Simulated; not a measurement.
# CsBr: short molecular dynamics of a 16-atom cell, part 2 of 2

How do the atoms of CsBr (Pm-3m) move when started on their sites? Runs: r2SCAN, 30 steps of 1.5 fs under a Langevin thermostat at 800 K; PBE, 20 steps of 1.5 fs under a Langevin thermostat at 450 K. The cell is a 2×2×2 supercell of the structure relaxed with r2SCAN.

Plane waves.

**6. The output, continued: nvt_langevin at 450 K**

The COD entry's cell or inner coordinates are ideal or old and differ from later refinements, so a difference from it is no clean test against experiment.

The log, continued, shortened:

```text
[...]
md step     8: t =    12.00 fs  T =   418.9 K  F+E_penalty+E_count = -67659.77460236 eV  E_kin = 0.866280 eV  (4 SCF iters)
[...]
md step    11: t =    16.50 fs  T =   397.9 K  F+E_penalty+E_count = -67659.76158056 eV  E_kin = 0.822969 eV  (4 SCF iters)
[...]
md step    14: t =    21.00 fs  T =   419.8 K  F+E_penalty+E_count = -67659.74427377 eV  E_kin = 0.868274 eV  (4 SCF iters)
[...]
md step    17: t =    25.50 fs  T =   348.0 K  F+E_penalty+E_count = -67659.72453784 eV  E_kin = 0.719716 eV  (4 SCF iters)
[...]
md step    19: t =    28.50 fs  T =   342.8 K  F+E_penalty+E_count = -67659.71075923 eV  E_kin = 0.709013 eV  (4 SCF iters)
[...]
md step    20: t =    30.00 fs  T =   355.8 K  F+E_penalty+E_count = -67659.70333727 eV  E_kin = 0.735911 eV  (5 SCF iters)
SCF converged after 5 iterations
Free energy (F): -67659.703337 eV
[...]
E sigma→0 (E₀):  -67659.703337 eV
Fermi energy:    5.170325 eV
[...]
--- Forces (eV/Å), atoms counted from 1 ---
  atom   1  Cs    -0.04867815     0.09047875     0.02661343
  atom   2  Br     0.07894005     0.03673784    -0.05221300
  atom   3  Cs    -0.01524468    -0.08147372     0.03601674
  atom   4  Br     0.04682520    -0.07224274    -0.05717911
  atom   5  Cs    -0.01685761    -0.03797970     0.01319510
  atom   6  Br    -0.03392873    -0.05330480     0.12079177
  atom   7  Cs    -0.14955720     0.09518892     0.01325349
  atom   8  Br    -0.13732029     0.03659874    -0.06088544
[...]
--- MD trajectory: 20 steps, t = 0.0 → 30.0 fs ---
  final state: T = 355.8 K   F+E_penalty+E_count = -67659.70333727 eV   E_kin = 0.735911 eV
```

It took 2.8 min on 4 threads of Arm Neoverse N1, shared host; peak memory 1.8 GiB.

**7. What the atoms did**

One step in 2; energies are changes from step 0; msd is the mean square displacement from the start, the centre of mass held:

```tsv
time (fs)	T (K)	potential energy change (meV/atom)	msd Br (Å²)	msd Cs (Å²)
0.0	422	0.0	0.000	0.000
3.0	464	0.1	0.000	0.000
6.0	451	0.3	0.001	0.000
9.0	387	0.6	0.001	0.001
12.0	419	1.0	0.002	0.001
15.0	395	1.5	0.003	0.002
18.0	433	2.1	0.004	0.002
21.0	420	2.9	0.006	0.003
24.0	386	3.7	0.008	0.003
27.0	346	4.5	0.010	0.004
30.0	356	5.4	0.011	0.005
```

time (fs), T (K) and a bar:
```
      0.0        422 ##################
      1.5        462 ###########################
      3.0        464 ###########################
      4.5        476 ##############################
      6.0        451 ########################
      7.5        415 ################
      9.0        387 ##########
     10.5        416 ################
     12.0        419 #################
     13.5        417 #################
     15.0        395 ############
     16.5        398 ############
     18.0        433 ####################
     19.5        429 ###################
     21.0        420 #################
     22.5        399 #############
     24.0        386 ##########
     25.5        348 #
     27.0        346 #
     28.5        343 
     30.0        356 ###
```

Pair distribution over the second half of the run:

```tsv
r (Å)	g Cs–Cs	g Cs–Br	g Br–Br
0.68	0.00	0.00	0.00
0.84	0.00	0.00	0.00
1.00	0.00	0.00	0.00
1.16	0.00	0.00	0.00
1.32	0.00	0.00	0.00
1.48	0.00	0.00	0.00
1.64	0.00	0.00	0.00
1.80	0.00	0.00	0.00
1.96	0.00	0.00	0.00
2.12	0.00	0.00	0.00
2.28	0.00	0.00	0.00
2.44	0.00	0.00	0.00
2.60	0.00	0.00	0.00
2.76	0.00	0.00	0.00
2.92	0.00	0.00	0.00
3.08	0.00	0.00	0.00
3.24	0.00	0.00	0.00
3.40	0.00	0.00	0.00
3.56	0.00	2.05	0.00
3.72	0.00	16.41	0.00
3.88	0.00	4.50	0.00
4.04	0.00	0.00	0.25
4.20	1.24	0.00	1.57
```

First peaks of g(r) (not always the tallest), and, where a minimum follows, the mean number of second-named atoms round a first-named one up to the next minimum:

```tsv
pair	peak (Å)	height	minimum (Å)	neighbours
Cs–Br	3.72	16.4	-	-
```

**8. Positions and forces**

Extended XYZ, with forces in eV/Å:

```xyz
16
Lattice="8.639 0.000 0.000 0.000 8.639 0.000 0.000 0.000 8.639" Properties=species:S:1:pos:R:3:forces:R:3 pbc="T T T" time_fs=4.5 T=476 dE=0.0024
Cs    0.004   -0.009   -0.010   -0.018    0.016    0.011
Br    2.140    2.161    2.167    0.027    0.001   -0.008
Cs    0.010    0.008    4.312   -0.012   -0.010    0.000
Br    2.147    2.169    6.490    0.015   -0.011   -0.007
Cs   -0.004    4.324   -0.003   -0.006   -0.010    0.003
Br    2.157    6.479    2.144    0.007   -0.003    0.021
Cs    0.016    4.316    4.320   -0.026    0.012    0.000
Br    2.167    6.476    6.489   -0.004    0.005   -0.019
Cs    4.308    0.000    0.003    0.016    0.008    0.010
Br    6.475    2.165    2.160   -0.002   -0.009   -0.007
Cs    4.322   -0.008    4.332   -0.004    0.008   -0.019
Br    6.468    2.145    6.463    0.009    0.028    0.018
Cs    4.329    4.323   -0.003   -0.004   -0.006    0.005
Br    6.481    6.475    2.166   -0.003    0.007   -0.004
Cs    4.317    4.317    4.321    0.009    0.000   -0.006
Br    6.484    6.503    6.477   -0.002   -0.036    0.002
16
Lattice="8.639 0.000 0.000 0.000 8.639 0.000 0.000 0.000 8.639" Properties=species:S:1:pos:R:3:forces:R:3 pbc="T T T" time_fs=10.5 T=416 dE=0.0123
Cs    0.007   -0.022   -0.019   -0.037    0.037    0.019
Br    2.122    2.162    2.177    0.050    0.004   -0.022
Cs    0.020    0.018    4.300   -0.027   -0.025    0.004
Br    2.130    2.184    6.504    0.029   -0.029   -0.016
Cs   -0.008    4.329   -0.010   -0.014   -0.020    0.010
Br    2.159    6.481    2.120    0.007   -0.010    0.051
Cs    0.039    4.312    4.319   -0.065    0.029   -0.002
Br    2.186    6.471    6.495   -0.027    0.012   -0.040
Cs    4.293    0.002    0.004    0.036    0.018    0.024
Br    6.468    2.173    2.154    0.000   -0.020   -0.006
Cs    4.324   -0.015    4.348   -0.007    0.017   -0.047
Br    6.450    2.125    6.449    0.027    0.063    0.028
Cs    4.338    4.326   -0.009   -0.006   -0.011    0.014
Br    6.483    6.470    2.173   -0.004    0.014   -0.009
Cs    4.311    4.313    4.322    0.029    0.001   -0.015
Br    6.485    6.533    6.472    0.009   -0.081    0.006
16
Lattice="8.639 0.000 0.000 0.000 8.639 0.000 0.000 0.000 8.639" Properties=species:S:1:pos:R:3:forces:R:3 pbc="T T T" time_fs=15.0 T=395 dE=0.0242
Cs    0.009   -0.032   -0.026   -0.045    0.052    0.023
Br    2.117    2.159    2.183    0.059    0.009   -0.031
Cs    0.022    0.026    4.290   -0.030   -0.035    0.009
Br    2.118    2.191    6.513    0.034   -0.037   -0.023
Cs   -0.010    4.334   -0.015   -0.018   -0.028    0.012
Br    2.162    6.480    2.103    0.002   -0.014    0.069
Cs    0.056    4.311    4.315   -0.092    0.038    0.000
Br    2.205    6.469    6.494   -0.052    0.013   -0.046
Cs    4.285    0.003    0.003    0.047    0.026    0.036
Br    6.465    2.179    2.152    0.006   -0.024   -0.010
Cs    4.328   -0.019    4.361   -0.016    0.020   -0.074
Br    6.434    2.108    6.438    0.048    0.097    0.040
Cs    4.348    4.329   -0.013   -0.009   -0.016    0.017
Br    6.482    6.469    2.175   -0.001    0.015   -0.009
Cs    4.304    4.310    4.322    0.046    0.002   -0.020
Br    6.486    6.555    6.470    0.021   -0.119    0.007
16
Lattice="8.639 0.000 0.000 0.000 8.639 0.000 0.000 0.000 8.639" Properties=species:S:1:pos:R:3:forces:R:3 pbc="T T T" time_fs=19.5 T=429 dE=0.0401
Cs    0.012   -0.041   -0.034   -0.049    0.066    0.030
Br    2.114    2.155    2.185    0.063    0.016   -0.035
Cs    0.023    0.034    4.280   -0.028   -0.045    0.012
Br    2.110    2.199    6.526    0.037   -0.044   -0.035
Cs   -0.011    4.339   -0.018   -0.019   -0.033    0.012
Br    2.168    6.483    2.091   -0.004   -0.024    0.082
Cs    0.072    4.307    4.309   -0.112    0.051    0.005
Br    2.226    6.466    6.491   -0.079    0.015   -0.050
Cs    4.282    0.005    0.003    0.052    0.030    0.049
Br    6.461    2.187    2.148    0.015   -0.032   -0.012
Cs    4.333   -0.023    4.375   -0.030    0.023   -0.104
Br    6.421    2.092    6.425    0.069    0.133    0.054
Cs    4.356    4.330   -0.017   -0.011   -0.016    0.019
Br    6.484    6.469    2.179    0.003    0.016   -0.011
Cs    4.301    4.305    4.319    0.059    0.005   -0.023
Br    6.487    6.580    6.469    0.035   -0.162    0.008
16
Lattice="8.639 0.000 0.000 0.000 8.639 0.000 0.000 0.000 8.639" Properties=species:S:1:pos:R:3:forces:R:3 pbc="T T T" time_fs=25.5 T=348 dE=0.0660
Cs    0.017   -0.051   -0.041   -0.051    0.083    0.031
Br    2.113    2.149    2.190    0.071    0.027   -0.042
Cs    0.022    0.045    4.264   -0.020   -0.064    0.022
Br    2.102    2.209    6.543    0.041   -0.060   -0.051
Cs   -0.013    4.348   -0.022   -0.018   -0.038    0.013
Br    2.180    6.491    2.071   -0.018   -0.041    0.104
Cs    0.092    4.296    4.301   -0.133    0.076    0.010
Br    2.253    6.457    6.489   -0.112    0.025   -0.057
Cs    4.279    0.008    0.003    0.062    0.035    0.059
Br    6.459    2.199    2.141    0.023   -0.043   -0.014
Cs    4.345   -0.030    4.393   -0.056    0.027   -0.139
Br    6.410    2.075    6.405    0.090    0.175    0.077
Cs    4.364    4.331   -0.022   -0.011   -0.014    0.021
Br    6.485    6.470    2.186    0.011    0.016   -0.016
Cs    4.299    4.300    4.317    0.072    0.008   -0.028
Br    6.494    6.609    6.471    0.048   -0.212    0.010
16
Lattice="8.639 0.000 0.000 0.000 8.639 0.000 0.000 0.000 8.639" Properties=species:S:1:pos:R:3:forces:R:3 pbc="T T T" time_fs=30.0 T=356 dE=0.0872
Cs    0.017   -0.056   -0.043   -0.049    0.090    0.027
Br    2.112    2.144    2.196    0.079    0.037   -0.052
Cs    0.019    0.056    4.249   -0.015   -0.081    0.036
Br    2.095    2.216    6.551    0.047   -0.072   -0.057
Cs   -0.015    4.351   -0.023   -0.017   -0.038    0.013
Br    2.192    6.497    2.058   -0.034   -0.053    0.121
Cs    0.106    4.291    4.297   -0.150    0.095    0.013
Br    2.275    6.447    6.489   -0.137    0.037   -0.061
Cs    4.276    0.013    0.004    0.071    0.038    0.061
Br    6.458    2.207    2.140    0.027   -0.048   -0.020
Cs    4.351   -0.035    4.406   -0.072    0.027   -0.163
Br    6.405    2.063    6.391    0.102    0.203    0.096
Cs    4.368    4.331   -0.022   -0.007   -0.015    0.019
Br    6.486    6.472    2.186    0.016    0.015   -0.013
Cs    4.296    4.300    4.315    0.085    0.005   -0.030
Br    6.502    6.624    6.471    0.054   -0.239    0.011
```

**9. What came out**

What follows sums up all 2 parts.

```
                                    quantity                                   value
                               run 1: length           19 steps of 1.5 fs, cut short
     run 1: temperature, first and last step                           750 and 771 K
             run 1: temperature, second half           mean 826 K, from 771 to 876 K
        run 1: potential energy, second half  +8 meV/atom from this run's first step
run 1: mean square displacement, second half                   Br 0.010, Cs 0.008 Å²
                               run 2: length                      20 steps of 1.5 fs
     run 2: temperature, first and last step                           422 and 356 K
             run 2: temperature, second half           mean 387 K, from 343 to 433 K
        run 2: potential energy, second half  +3 meV/atom from this run's first step
run 2: mean square displacement, second half                   Br 0.007, Cs 0.003 Å²
```

**Reading.** Run 1: Against a set 800 K the second half averages 826 K with a spread of 33 K (in equilibrium 16 atoms would scatter by about 163 K, over a far longer run). The farthest move is 0.17 Å, against a mean nearest distance of 3.7 Å at the start: no atom has changed site so far. Run 2: Against a set 450 K the second half averages 387 K, going from 395 to 356 K over that half; 3 meV/atom has gone into potential energy, and a thermostat that acts over some 100 fs has not made it up in 30 fs. No atom gets farther than 0.15 Å from its start, with the drift of the whole removed, against a typical distance of 3.7 Å between sites at the start. Averages from a run of 30 fs with 16 atoms are rough.
